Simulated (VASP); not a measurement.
A run of VASP 6.6.1 is set up as follows.

The input INCAR:

```
SYSTEM = Cr
PREC = Accurate ; ENCUT = 520
EDIFF = 1E-7 ; ISMEAR = 0
SIGMA = 0.1 ; LREAL = .False.
LASPH = .True. ; NELM = 100
ALGO = Fast ; ISIF = 2
LWAVE = .False. ; LCHARG = .False.
GGA = PS ; NBANDS = 19
```

File KPOINTS:

```
regular mesh
0
Gamma
  20 20 10
  0 0 0
```

The input POSCAR:

```
Cr
1.0
    1.1345795718     -2.4034298886      0.0000000000
    1.1345795718      2.4034298886      0.0000000000
    0.0000000000      0.0000000000      4.1839931269
Cr
2
Direct
    0.1401945956      0.8598054044      0.7500000000
    0.8598054044      0.1401945956      0.2500000000
```

Potentials or basis: VASP PAW PBE potentials, release 64 (Cr_pv).

Run with:

```console
$ cat potpaw_PBE.64/Cr_pv/POTCAR > POTCAR
$ mpirun -np 1 vasp_std > vasp.out
```

(1) What does it give for the band gap on the k mesh?

(2) What does it give for the pressure?

Results:

(1) none (metal or under the smearing width).

(2) -0.5 GPa.

Caveat: the PAW data sets were made with another functional, which shifts forces and pressure a little; the run has no spin polarisation.

The PBEsol single point behind this (2 atoms in its input) took 3.8 min on one MPI rank of AMD EPYC 9R14 (Zen 4). The host was shared with other jobs, which can slow a run.
